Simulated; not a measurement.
# CaBi₆P₄O₂₀ — Ca-43 NMR of the central transition

Cell: a Materials Project structure (computed, not necessarily an observed phase), atoms as given.

```cif
data_CaBi6P4O20
_symmetry_space_group_name_H-M 'P-1'
_symmetry_Int_Tables_number 2
_cell_length_a 6.9886
_cell_length_b 7.7034
_cell_length_c 9.3190
_cell_angle_alpha 107.080
_cell_angle_beta 93.515
_cell_angle_gamma 112.484
loop_
_atom_site_label
_atom_site_type_symbol
_atom_site_symmetry_multiplicity
_atom_site_Wyckoff_symbol
_atom_site_fract_x
_atom_site_fract_y
_atom_site_fract_z
Ca Ca 1 c 0.0000 0.5000 0.0000
Bi2 Bi 2 i 0.8092 0.8035 0.3226
Bi3 Bi 2 i 0.3360 0.6317 0.5134
Bi4 Bi 2 i 0.4332 0.2904 0.0847
P8 P 2 i 0.3408 0.8894 0.2518
P10 P 2 i 0.9487 0.2337 0.2389
O12 O 2 i 0.4480 0.4723 0.6375
O13 O 2 i 0.1487 0.9991 0.8325
O14 O 2 i 0.3459 0.8121 0.0793
O15 O 2 i 0.2251 0.6855 0.7596
O16 O 2 i 0.5173 0.8753 0.3520
O17 O 2 i 0.8909 0.6714 0.8543
O19 O 2 i 0.0537 0.2976 0.4102
O20 O 2 i 0.6353 0.8912 0.6941
O25 O 2 i 0.8794 0.2522 0.7299
O26 O 2 i 0.3176 0.4089 0.9047
```

One atom of each set is listed.

Level of theory: DFT, r2SCAN, plane waves and PAW, scalar-relativistic, 500 eV cutoff, Γ-centred 4×3×3 k-points, Fermi–Dirac smearing 0.02 eV.

Ca-43 has I = 7/2 and Q = -40.80 mb (Pyykkö 2018); at 28.2 T its Larmor frequency is ν₀ = 80.9 MHz. Only the quadrupole interaction is simulated: positions count from each site's isotropic chemical shift, and J coupling is left out, as are shift anisotropy and dipolar coupling, which fast spinning averages.

Problem. What does the Ca-43 spectrum (fast magic-angle spinning) show for each site?

Solution. 

```csv
site,first shell,C_Q (MHz),η,P_Q (MHz),δ_QIS (ppm),breadth (kHz)
Ca,8 O at 2.42–2.70 Å,-2.22,0.71,2.40,-2.24,0.415
```

δ_QIS = −(ν_Q²/30ν₀²)[I(I+1) − 3/4](1 + η²/3) × 10⁶ ppm with ν_Q = 3|C_Q|/[2I(2I−1)]; it falls as 1/B₀² in ppm, and the breadth as 1/B₀ in kHz.

At this cell the principal stresses reach 5 GPa in size with r2SCAN, which can matter for small gradients. The largest force is 0.6 eV/Å, so the atoms aren't at the calculated equilibrium and relaxing them would move these values.

The run took 4.2 min of wall time (4.2 min of CPU time) and 2.2 GiB at its peak, on 1 thread of Arm Neoverse V2 (aarch64; 8 cores open to the job, memory cap 3.0 GiB, no GPU), a shared host with a load of 0.6 a core.
